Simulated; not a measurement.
## LiAuF₆: consecutive steps of a trajectory

These are results of DFT PBE, scalar-relativistic, plane waves, PAW, not measurements. The runs took a 420 eV cutoff, a shifted (0.5, 0.5, 0.5 steps) 2×2×2 mesh and Fermi–Dirac smearing (0.22 eV). The mesh is coarse. Spin–orbit coupling is left out, which can shift energies with elements as heavy as these. No spin polarisation.

16 atoms, starting at 1.10 times the perfect crystal's volume (space group R-3, the cell as given, not relaxed at this level); Langevin thermostat and barostat at 2600 K (friction 0.005 fs⁻¹), target pressure 10 GPa; 83 steps of 3 fs. The run is short and not equilibrated. The steps keep the starting cell's plane waves. The time step is on the long side.

Positions in Å, velocities in 0.01 Å/fs, forces in eV/Å; dE is the potential energy from the first frame shown.

```xyz
16
Lattice="-2.4964 -4.3240 0.0000 2.4964 -1.4413 -4.5699 4.9929 -2.8826 4.5699" Properties=species:S:1:pos:R:3:v100:R:3:forces:R:3 pbc="T T T" time_fs=168.00 dE_eV=0.0000 T_K=2222
Li   -0.0464   -3.4494   -1.9686   -0.0073   -2.3133   -1.0746    1.2629    0.6205   -0.3856
Li    1.4945   -1.0966    3.0203    0.1452   -0.6254    1.1801    3.0079    0.3083   -0.7946
Au    2.4821   -4.3241   -0.0917    0.2318    0.1165   -0.2804    0.6517   -0.9156    2.0914
Au    0.0846    0.2949   -0.0502    0.0830    0.6071   -0.0726   -0.3626   -2.4946   -0.8188
F     6.9951   -4.2918    1.6716   -1.8014    0.8532   -0.0799   -1.9035   -0.4501    1.0159
F     0.7852   -3.5878    0.8957    1.2346    0.8726    0.3135    2.2419   -0.0262   -1.2906
F     2.1131   -6.0411    0.7430    1.9458    1.0488   -0.5173    0.1685    0.8574    0.6763
F     4.1504   -2.3119   -3.7811    0.2198   -0.5770    0.3088   -1.2645    0.4676   -0.7432
F     0.6835   -3.9699   -3.6843    0.4033   -2.7583    0.0157    0.8178    2.1052    0.4529
F     3.7717   -3.8048    1.2362   -0.3914    0.0509    0.2108   -0.4845    0.0301    0.2480
F    -1.5159   -4.1817   -1.7569    0.6892   -0.7338    0.2941   -0.9683    1.0167    0.0812
F     3.9168   -5.2793   -1.1120   -1.5289   -0.9413    0.5790   -0.1110    1.6567    0.6946
F     2.4769   -2.8829   -1.4691    0.7826    0.3874    0.2747   -1.8552   -0.6469    1.4850
F     0.8311   -5.9879    3.7797   -0.9277   -1.8301    0.7341    1.4079   -1.3732    0.3060
F     4.2911   -4.1750    3.8813    1.0616   -0.8218    0.3046    0.1427   -0.7371   -0.9530
F     1.5264   -5.0694   -1.4570    0.1382    1.8195   -1.6563   -2.7518   -0.4186   -2.0656
16
Lattice="-2.4956 -4.3225 0.0000 2.4956 -1.4408 -4.5684 4.9912 -2.8817 4.5684" Properties=species:S:1:pos:R:3:v100:R:3:forces:R:3 pbc="T T T" time_fs=171.00 dE_eV=0.1397 T_K=2330
Li   -0.0401   -3.5156   -2.0028    0.4799   -2.1594   -1.2428    1.5085    0.7228   -0.3535
Li    1.5167   -1.1108    3.0481    1.4079   -0.2889    0.7360    3.1933    0.5797   -0.8225
Au    2.4887   -4.3194   -0.0985    0.2591    0.1096   -0.1780    0.0444   -0.3341    1.5753
Au    0.0853    0.3128   -0.0540   -0.0397    0.5751   -0.1810   -1.4107   -5.4973   -1.4548
F     6.9346   -4.2639    1.6704   -2.0539    0.8861   -0.0118   -1.5766   -0.7125    0.4030
F     0.8268   -3.5574    0.9011    1.5465    1.0643    0.0659    2.1394   -0.1600   -1.3052
F     2.1768   -6.0051    0.7304    2.3256    1.1709   -0.2847   -0.1160    0.2906    0.9853
F     4.1569   -2.3261   -3.7793    0.3063   -0.4057   -0.2684   -1.2661    0.6859   -0.6873
F     0.6981   -4.0482   -3.6861    0.6630   -2.3791   -0.1429    1.8191    4.4068    1.4134
F     3.7607   -3.7996    1.2433   -0.2541    0.2118    0.2917   -0.4406    0.0024    0.2107
F    -1.4940   -4.2019   -1.7474    0.7092   -0.6949    0.3155   -1.2972    1.1223    0.3004
F     3.8687   -5.3006   -1.0924   -1.5568   -0.6139    0.6842    0.3524    1.4416    0.4290
F     2.5028   -2.8734   -1.4554    0.9916    0.1979    0.5970   -1.9634   -0.4546    1.4061
F     0.8045   -6.0413    3.7959   -0.8313   -1.8471    0.4261    1.3231   -1.1737    0.1835
F     4.3233   -4.1982    3.8905    1.1788   -0.7934    0.4029    0.1163   -0.3792   -0.8748
F     1.5240   -5.0155   -1.5109   -0.2437    1.6531   -1.9190   -2.4258   -0.5408   -1.4086
16
Lattice="-2.4947 -4.3209 0.0000 2.4947 -1.4403 -4.5666 4.9893 -2.8806 4.5666" Properties=species:S:1:pos:R:3:v100:R:3:forces:R:3 pbc="T T T" time_fs=174.00 dE_eV=0.2100 T_K=2422
Li   -0.0160   -3.5642   -2.0484    1.1151   -1.1680   -1.8320    1.4680    0.7323   -0.2454
Li    1.5753   -1.1077    3.0651    2.4305    0.4697    0.4716    2.6775    0.5944   -0.8534
Au    2.4962   -4.3161   -0.1031    0.3016    0.0049   -0.1325   -0.8031    0.6418    0.8795
Au    0.0842    0.3286   -0.0612   -0.0393    0.4635   -0.3042   -2.3629   -7.9758   -2.0008
F     6.8671   -4.2419    1.6641   -2.2373    0.4625   -0.4083   -1.2034   -0.8692   -0.1789
F     0.8785   -3.5276    0.8970    1.9084    0.8261   -0.3068    1.9607   -0.2473   -1.2221
F     2.2471   -5.9646    0.7257    2.3946    1.3114    0.0275   -0.4316   -0.5691    1.4573
F     4.1665   -2.3343   -3.7899    0.4423   -0.1899   -0.5311   -1.2474    0.8488   -0.6023
F     0.7228   -4.1051   -3.6854    1.0664   -1.3856    0.1621    2.6838    6.1672    2.3184
F     3.7521   -3.7891    1.2520   -0.2226    0.3860    0.3145   -0.4229   -0.0650    0.1223
F    -1.4733   -4.2182   -1.7326    0.6323   -0.4867    0.6367   -1.2986    1.3178    0.3677
F     3.8168   -5.3109   -1.0705   -1.7525   -0.2438    0.7064    1.0326    1.0158   -0.0478
F     2.5301   -2.8655   -1.4289    0.9305    0.2800    1.1244   -1.4532   -0.0662    1.2240
F     0.7813   -6.0927    3.8080   -0.7100   -1.7201    0.4663    1.1907   -0.9737    0.0592
F     4.3580   -4.2252    3.8955    1.2474   -1.0856    0.0335    0.0491   -0.0324   -0.8246
F     1.5099   -4.9620   -1.5703   -0.6084    1.7880   -2.0101   -1.8392   -0.5197   -0.4531
16
Lattice="-2.4936 -4.3190 0.0000 2.4936 -1.4397 -4.5647 4.9872 -2.8794 4.5647" Properties=species:S:1:pos:R:3:v100:R:3:forces:R:3 pbc="T T T" time_fs=177.00 dE_eV=0.1112 T_K=2579
Li    0.0280   -3.5915   -2.1019    1.7366   -0.7641   -1.7349    1.0663    0.7072    0.0110
Li    1.6602   -1.0891    3.0756    3.0919    0.7175    0.3082    1.7786    0.4900   -0.8730
Au    2.5043   -4.3141   -0.1085    0.2975    0.0143   -0.2358   -1.6963    2.0232    0.3803
Au    0.0828    0.3412   -0.0711   -0.0517    0.3780   -0.3588   -2.7677   -8.9129   -1.5949
F     6.7902   -4.2248    1.6506   -2.6655    0.5566   -0.4862   -0.7872   -0.8855   -0.7093
F     0.9417   -3.4989    0.8865    2.3074    0.9874   -0.3567    1.6286   -0.2608   -1.0320
F     2.3160   -5.9227    0.7288    2.2412    1.2271    0.2425   -0.7369   -1.6756    2.0599
F     4.1744   -2.3366   -3.8090    0.2029   -0.0205   -0.8449   -1.2191    0.9788   -0.5116
F     0.7566   -4.1313   -3.6705    1.2199   -0.4670    0.7237    2.8158    6.2737    2.2424
F     3.7432   -3.7748    1.2649   -0.2640    0.4514    0.5640   -0.4373   -0.1588   -0.0498
F    -1.4529   -4.2290   -1.7086    0.7180   -0.3337    0.8983   -0.8897    1.5408    0.1560
F     3.7707   -5.3142   -1.0482   -1.1455   -0.1735    0.6971    1.8839    0.3655   -0.7716
F     2.5540   -2.8559   -1.3913    0.7928    0.3219    1.3123   -0.6375    0.4375    0.9053
F     0.7638   -6.1419    3.8206   -0.4460   -1.7212    0.4718    1.0435   -0.7841   -0.0621
F     4.3879   -4.2580    3.8923    0.8673   -1.1884   -0.1248    0.0435    0.4078   -0.7329
F     1.4846   -4.9074   -1.6321   -0.9828    1.7060   -2.0754   -1.0886   -0.5468    0.5821
16
Lattice="-2.4926 -4.3173 0.0000 2.4926 -1.4391 -4.5629 4.9852 -2.8782 4.5629" Properties=species:S:1:pos:R:3:v100:R:3:forces:R:3 pbc="T T T" time_fs=180.00 dE_eV=-0.0041 T_K=2499
Li    0.0831   -3.6089   -2.1462    1.8163   -0.4678   -1.1941    0.4871    0.8038    0.3970
Li    1.7607   -1.0658    3.0813    3.4703    0.7871    0.1510    0.9193    0.3936   -0.8834
Au    2.5120   -4.3126   -0.1166    0.2757   -0.0151   -0.3058   -2.3835    3.2054    0.2441
Au    0.0821    0.3509   -0.0815    0.0071    0.2845   -0.3237   -2.5170   -8.3210   -0.1322
F     6.7071   -4.2103    1.6356   -2.6599    0.3033   -0.5074   -0.3096   -0.8155   -1.2152
F     1.0103   -3.4661    0.8684    2.2570    1.1137   -0.8075    1.1486   -0.2150   -0.7568
F     2.3799   -5.8878    0.7414    2.0635    0.8770    0.6586   -0.9695   -2.5934    2.5659
F     4.1731   -2.3367   -3.8295   -0.1765   -0.0381   -0.6153   -1.1593    1.1019   -0.4287
F     0.7971   -4.1293   -3.6395    1.4514    0.3896    1.1462    2.1728    4.9408    0.9611
F     3.7354   -3.7586    1.2768   -0.1618    0.5269    0.2505   -0.4538   -0.2397   -0.2430
F    -1.4336   -4.2302   -1.6834    0.5740    0.1542    0.7071   -0.3811    1.6783   -0.1835
F     3.7408   -5.3194   -1.0268   -0.6898   -0.3644    0.6458    2.6352   -0.3303   -1.5680
F     2.5741   -2.8443   -1.3495    0.6701    0.4123    1.4076    0.0869    0.9436    0.4722
F     0.7532   -6.1916    3.8334   -0.2509   -1.7370    0.4720    0.8886   -0.6032   -0.1843
F     4.4151   -4.2897    3.8886    1.0640   -1.0120   -0.0180    0.0540    0.7803   -0.6594
F     1.4498   -4.8538   -1.6927   -1.2284    1.7264   -1.9290   -0.2187   -0.7297    1.6142
16
Lattice="-2.4918 -4.3158 0.0000 2.4918 -1.4386 -4.5613 4.9835 -2.8772 4.5613" Properties=species:S:1:pos:R:3:v100:R:3:forces:R:3 pbc="T T T" time_fs=183.00 dE_eV=0.0087 T_K=2329
Li    0.1392   -3.6084   -2.1723    1.7833    0.4808   -0.5118   -0.2208    1.0853    0.8096
Li    1.8574   -1.0380    3.0755    2.9032    1.0291   -0.4632    0.3686    0.3344   -0.8821
Au    2.5188   -4.3108   -0.1261    0.2357    0.0389   -0.3279   -2.5815    3.5367    0.5653
Au    0.0814    0.3573   -0.0918   -0.0521    0.1582   -0.3513   -1.9732   -6.9842    1.7638
F     6.6257   -4.1957    1.6181   -2.5786    0.5780   -0.6519    0.1639   -0.7190   -1.5639
F     1.0817   -3.4342    0.8419    2.4706    0.9433   -0.9088    0.4882   -0.0492   -0.3603
F     2.4365   -5.8676    0.7612    1.7540    0.3166    0.6874   -1.1050   -2.8667    2.7137
F     4.1644   -2.3377   -3.8510   -0.3012   -0.0705   -0.8999   -1.0714    1.2203   -0.3400
F     0.8448   -4.1059   -3.5996    1.6729    0.9384    1.2826    1.1916    3.1139   -0.9960
F     3.7350   -3.7399    1.2841    0.2207    0.6271    0.2519   -0.4919   -0.3155   -0.4265
F    -1.4215   -4.2162   -1.6625    0.2376    0.6832    0.6174    0.1550    1.6963   -0.6291
F     3.7249   -5.3262   -1.0107   -0.2497   -0.2568    0.3487    3.1466   -0.9304   -2.2529
F     2.5963   -2.8315   -1.3062    0.9030    0.4112    1.4135    0.5067    1.4068   -0.0367
F     0.7478   -6.2403    3.8451   -0.1042   -1.6387    0.3847    0.7027   -0.4194   -0.3315
F     4.4421   -4.3162    3.8823    0.8347   -0.8380   -0.3089    0.0472    0.9981   -0.6097
F     1.4106   -4.8005   -1.7443   -1.2843    1.6893   -1.4764    0.6734   -1.1073    2.5763
16
Lattice="-2.4910 -4.3145 0.0000 2.4910 -1.4382 -4.5599 4.9820 -2.8763 4.5599" Properties=species:S:1:pos:R:3:v100:R:3:forces:R:3 pbc="T T T" time_fs=186.00 dE_eV=0.1651 T_K=2203
Li    0.1926   -3.5857   -2.1771    1.6268    1.0445    0.1988   -0.9496    1.5182    1.0509
Li    1.9420   -0.9999    3.0506    2.7201    1.4708   -1.1248    0.1034    0.2577   -0.8399
Au    2.5262   -4.3069   -0.1345    0.3116    0.1196   -0.2324   -2.0343    2.5726    1.1114
Au    0.0797    0.3598   -0.1016   -0.0514    0.0267   -0.2892   -1.6885   -5.7335    3.4048
F     6.5482   -4.1811    1.5960   -2.4262    0.3206   -0.8002    0.5848   -0.6288   -1.7286
F     1.1579   -3.4052    0.8129    2.5645    0.9484   -0.9642   -0.4158    0.3167    0.2076
F     2.4863   -5.8646    0.7859    1.6151   -0.2053    0.9475   -1.1579   -2.3904    2.3851
F     4.1527   -2.3311   -3.8762   -0.3842    0.4690   -0.8452   -0.9638    1.3028   -0.2237
F     0.8964   -4.0738   -3.5619    1.7201    1.0039    1.0214    0.3295    1.6809   -2.7440
F     3.7406   -3.7224    1.2918    0.2242    0.4532    0.2719   -0.5271   -0.3759   -0.5795
F    -1.4139   -4.1931   -1.6421    0.2818    0.7634    0.6659    0.7107    1.6172   -1.1907
F     3.7227   -5.3329   -1.0065    0.1888   -0.3238   -0.1159    3.2228   -1.2600   -2.6082
F     2.6232   -2.8196   -1.2643    0.9594    0.3573    1.3064    0.7036    1.8739   -0.5995
F     0.7431   -6.2888    3.8471   -0.2085   -1.7087   -0.1813    0.5141   -0.2190   -0.4960
F     4.4657   -4.3421    3.8749    0.8302   -0.9654   -0.1008    0.0461    1.0941   -0.5848
F     1.3703   -4.7517   -1.7812   -1.3113    1.4303   -0.9581    1.5219   -1.6264    3.4351
```

Task: What is the next frame? The thermostat's random kicks make it one of many possible.

Result:
```xyz
16
Lattice="-2.4903 -4.3134 0.0000 2.4903 -1.4378 -4.5587 4.9807 -2.8756 4.5587" Properties=species:S:1:pos:R:3:v100:R:3:forces:R:3 pbc="T T T" time_fs=189.00 dE_eV=0.2929 T_K=2068
Li    0.2254   -3.5381   -2.1650    0.4840    2.1388    0.5497   -1.3281    1.8687    0.9655
Li    2.0213   -0.9588    3.0074    2.5772    1.2312   -1.6868   -0.0134    0.1587   -0.7677
Au    2.5347   -4.3038   -0.1402    0.3105    0.0054   -0.1482   -0.6427    0.8845    1.1566
Au    0.0781    0.3590   -0.1085   -0.0584   -0.0644   -0.1659   -1.7047   -4.7444    4.4897
F     6.4740   -4.1721    1.5687   -2.3783    0.2147   -0.9896    0.9424   -0.5395   -1.7400
F     1.2341   -3.3793    0.7839    2.4554    0.7621   -0.8969   -1.5236    0.8811    0.9423
F     2.5284   -5.8693    0.8161    1.2319   -0.1569    1.0392   -1.1578   -1.6819    1.8321
F     4.1398   -2.3147   -3.9002   -0.3952    0.5854   -0.8128   -0.8266    1.3309   -0.0759
F     0.9476   -4.0350   -3.5353    1.6553    1.4487    0.6185   -0.3617    0.7906   -3.7175
F     3.7502   -3.7099    1.2976    0.4815    0.3179    0.1351   -0.5337   -0.4097   -0.6586
F    -1.3995   -4.1645   -1.6216    0.6834    1.0575    0.6320    1.1119    1.4754   -1.6594
F     3.7401   -5.3429   -1.0141    0.9908   -0.4325   -0.3983    2.6979   -1.1675   -2.4610
F     2.6523   -2.8031   -1.2252    1.0352    0.7155    1.2474    0.7978    2.1588   -1.0435
F     0.7351   -6.3363    3.8411   -0.3198   -1.5534   -0.1672    0.4025   -0.0168   -0.6439
F     4.4882   -4.3656    3.8726    0.7473   -0.6826    0.0084    0.0530    1.0841   -0.6214
F     1.3373   -4.7093   -1.8023   -0.8201    1.2796   -0.4363    2.0869   -2.0730    4.0027
```

Cost: 1 run of about 10 core-minutes (earlier runs that led there not counted), on Arm Neoverse V1 (shared hosts).